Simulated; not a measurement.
Relaxed sheet of TaS₂:

```
CELL_PARAMETERS angstrom
3.31214 0.00000 0.00000
-1.65607 2.86840 0.00000
0.00000 0.00000 32.26624
ATOMIC_POSITIONS crystal
S 0.00000 0.00000 0.45142
Ta 0.66667 0.33333 0.49997
S 0.00000 0.00000 0.54852
```

Theory: DFT PBE+D3(BJ), scalar-relativistic, plane waves, PAW. Cutoff 420 eV; k points 15×15×1 on the computed 3-atom cell (Γ-centred); Gaussian smearing, width 0.10 eV; no spin polarisation. The sheet is isolated along c (Coulomb cut-off).

Atoms relax at each strain; stress is positive in compression. Unstrained: gap none (metal or semimetal), thickness 3.133 Å.

Under biaxial strain:

| strain (%) | ΔE (meV/cell) | σxx (N/m) | σyy (N/m) | gap | thickness (Å) |
| --- | --- | --- | --- | --- | --- |
| -4 | ? | ? | ? | ? | ? |
| -2 | 40.6 | 3.54 | 3.54 | none (metal or semimetal) | 3.175 |
| +2 | 37.7 | -3.02 | -3.02 | none (metal or semimetal) | 3.093 |
| +4 | 144.1 | -5.58 | -5.58 | none (metal or semimetal) | 3.055 |
| +7 | 416.5 | -8.71 | -8.71 | none (metal or semimetal) | 3.002 |

**Question.** Fill in the missing row.

**Answer.** ΔE (meV/cell): 167.8, σxx (N/m): 7.61, σyy (N/m): 7.61, gap: none (metal or semimetal), thickness (Å): 3.221.

Spin-orbit coupling is left out, which matters for the bands of heavy elements. Spin polarisation was left out, and a magnetic state may lie lower.

The reference crystal is a form of TaS2, which isn't its usual structure.

Wall times with 3 atoms in the input, where recorded: PBE+D3(BJ) relaxation (5 runs), 34 to 63 s each on one thread; PBE+D3(BJ) cell relaxation (2 runs), 46 to 80 s each on 1 to 2 threads. They ran on Arm Neoverse V2 or Intel Xeon Platinum 8488C (Sapphire Rapids), where recorded. The times give a sense of scale, and aren't a controlled comparison. Some hosts were shared, and the program was a development build.
